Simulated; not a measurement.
Runs of the program on MnIr. The structure is trigonal, space group R-3m (No. 166). The conventional cell has a = 2.649 Å, b = 2.649 Å, c = 12.720 Å, α = 90.00°, β = 90.00°, γ = 120.00°. Around Ir (site symmetry -3m) lie 6 Mn at 2.61 Å and 6 Ir at 2.65 Å. Around Mn (site symmetry -3m) lie 6 Ir at 2.61 Å and 6 Mn at 2.65 Å. The cell comes from a database or a generator and needn't be the stable form of this composition.

```tsv
task	level	U	k mesh	cutoff (eV)	basis error allowed	gap on the mesh (eV)	pressure (GPa)	moment (μB)
band structure	PBEsol	-	9 × 9 × 9	300	0.001 eV/atom	-	-7.4	1.21
band structure	LDA	-	12 × 12 × 12	300	0.001 eV/atom	-	(b)	0.66
density of states	PBEsol+U	Ir d U = 2 eV, Mn d U = 2 eV	12 × 12 × 12	300	0.001 eV/atom	none	23.6	3.65
density of states	PBEsol+U	Ir d U = 4 eV, Mn d U = 4 eV	12 × 12 × 12	300	0.001 eV/atom	none	39.2	4.52
density of states	PBEsol+U	Ir d U = 6 eV, Mn d U = 6 eV	12 × 12 × 12	300	0.001 eV/atom	none	48.1	4.87
band structure	r2SCAN	-	12 × 12 × 12	300	0.001 eV/atom	-	22.8	3.32
band structure	PBEsol	-	12 × 12 × 12	300	0.001 eV/atom	-	(a)	1.20
```

Alike in all rows: potentials or basis all-electron LAPW, scalar-relativistic; spin collinear, ferromagnetic start; cell as given; smearing fermi-dirac 0.05 eV.

Fill in the values left out.

(a) -7.7; (b) -17.0.

Caveats: the moment fell far below its start of 4 μB, so a state of higher moment may lie lower in energy (some runs); the magnetic state may not be the lowest (some runs); U is the effective U less J, on atomic orbitals that reach past the spheres (some runs); the U is typed as a test and isn't derived for this compound (some runs); the pressure on the cell as given is tens of GPa (some runs); the k mesh is thin for a metal, which can move the energy by tens of meV per atom (some runs).

A k mesh can miss the band edges, and the runs leave out spin-orbit coupling on Ir.

A gap of «none» marks a metal or a gap under the smearing width.

Not every run made on this cell is shown here.

Timing: 7 timed runs behind this (inputs of 2 atoms) took 49 s to 15 min of wall time each (median 2.2 min), on 2 threads of AMD EPYC 7R13 (Zen 3) or Arm Neoverse V1. Among them: PBEsol band structure (2 runs), 49 to 95 s each; LDA band structure, 92 s; r2SCAN band structure, 2.2 min. Launch command: `dft run input.yaml --threads 2 --pin off --max-ram 6144MiB --backend cpu --events-out ev --progress --plain --runs-dir out`. This isn't a like-for-like benchmark. The hosts were shared, and the program was a development build.
